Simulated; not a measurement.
# Property card for Ba2Bi3

Level of theory: DFT PBEsol, scalar-relativistic, plane waves, PAW.

Plane waves to 420 eV, a k mesh through Γ of 10×10×10 on the computed 5-atom cell and Gaussian smearing (0.10 eV); no spin polarisation.

The structure is relaxed at this level of theory with its symmetry kept.

```
Ba Bi
1.0
    -2.38135    3.91051    5.04043
     2.38135   -3.91051    5.04043
     2.38135    3.91051   -5.04043
Ba Bi
2 3
Direct
  0.72256 0.22256 0.50000
  0.27744 0.77744 0.50000
  0.00000 0.00000 0.00000
  0.70541 0.50000 0.20541
  0.29459 0.50000 0.79459
```

(1) Formation energy from the elements' standard states (uncorrected)?

(2) Density of states at the Fermi level?

(3) Löwdin character within 0.5 eV of the Fermi level?

(4) Bader charges (e)?

Spin-orbit coupling is left out, which matters for the bands of heavy elements.

Results:

(1) -0.823 eV/atom.

(2) 2.46 states/eV per cell.

(3) Bi 6p 76 %, unprojected 18 %.

(4) Ba (2 in the cell) 1.14, Bi (1 in the cell) -0.51, Bi (2 in the cell) -0.89.

Cost: 1 run of about 6 core-minutes, on Arm Neoverse V2 (shared hosts).